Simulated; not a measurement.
## AlN: pressure and energy above given cell against volume ratio

All results are calculated. Plane-wave density functional theory, PAW datasets, Gaussian smearing 0.05 eV: equation of state, the given cell scaled in volume with shape and atoms relaxed at each volume.

The cell before it is scaled or strained (space group Fm-3m, No. 225):
```
CELL_PARAMETERS angstrom
0.00000 2.03530 2.03530
2.03530 0.00000 2.03530
2.03530 2.03530 0.00000
ATOMIC_POSITIONS crystal
Al 0.00000 0.00000 0.00000
N 0.50000 0.50000 0.50000
```

Settings of every row: paw set soft_2; functional PBE; spin treatment none; moment partition spheres; spin axis none; wave cutoff 420 eV; k mesh 14x14x14; symmetry use detected.

Atom hubbard u: 0 on all atoms.

```csv
row,volume ratio,V (Å³/atom),pressure (GPa),energy above given cell (meV per atom)
1,0.96,8.094,11.156,11.35
2,0.98,8.262,?,?
3,1,8.431,0.002,0
4,1.02,8.599,-4.791,2.55
5,1.04,8.768,-9.127,9.94
```

Question: what pressure and energy above given cell should row 2 give?

Worked fit of pressure. Take u = (V_r/V)^(2/3) − 1 with V_r = 8.515 Å³ an atom, which is twice the finite (Eulerian) strain; such expansions in the strain, on which the Birch-Murnaghan equation of state is built, carry the rest volume and the bulk modulus. The shown rows have u = 0.03438, 0.00663, -0.00652, -0.01933. Least squares give pressure = −2.4543 + 363.529 × u + 941.58 × u² GPa; a straight line predicts inner rows, each left out in turn, worse (root mean square 0.41 against 0.013 GPa). The rows lie off it by -0.001, 0.005, -0.007, 0.002 (root mean square 0.0044 GPa). The pressure vanishes at u = 0.0066, or V = 8.431 Å³ an atom, and there the bulk modulus with shape and atoms relaxed is B = −V dP/dV = (2/3)(1 + u) dP/du = 252 GPa. The withheld row has u = 0.02031, so the fit gives −2.4543 + 363.529 × (0.02031) + 941.58 × (0.02031)² = 5.317 GPa.

The calculation gave 5.301 GPa. The fit lies 0.016 GPa (0.079 % of the column's range) above it; its largest miss of a shown row is 0.007 GPa.

Worked fit of energy above given cell. Take u = (V_r/V)^(2/3) − 1 with V_r = 8.515 Å³ an atom, which is twice the finite (Eulerian) strain; such expansions in the strain, on which the Birch-Murnaghan equation of state is built, carry the rest volume and the bulk modulus. The shown rows have u = 0.03438, 0.00663, -0.00652, -0.01933. Least squares give energy above given cell = 0.648 − 195.65 × u + 14744.8 × u² meV per atom; a straight line predicts inner rows, each left out in turn, worse (root mean square 6.5 against 0.0017 meV per atom). All shown rows lie on it to the printed digit. Its lowest point lies at u = 0.0066, or V = 8.431 Å³ an atom, and the curvature there gives the bulk modulus with shape and atoms relaxed, B = (4/9)(1 + u)² E″(u)/V = 252 GPa. The withheld row has u = 0.02031, so the fit gives 0.648 − 195.65 × (0.02031) + 14744.8 × (0.02031)² = 2.76 meV per atom.

The calculation gave 2.76 meV per atom. The fit meets it to the printed digit.

Run times: 5 of the runs behind this (PBE single point; inputs of 2 atoms) took 0.68 to 8 s of wall time each (median 0.7 s), on 2 threads of Arm Neoverse V1. Launch command: `dft run input.yaml --threads 2 --pin off --max-ram 2662MiB --backend cpu --events-out ev --progress --plain --runs-dir out`. The hosts were shared, and the program was a development build.
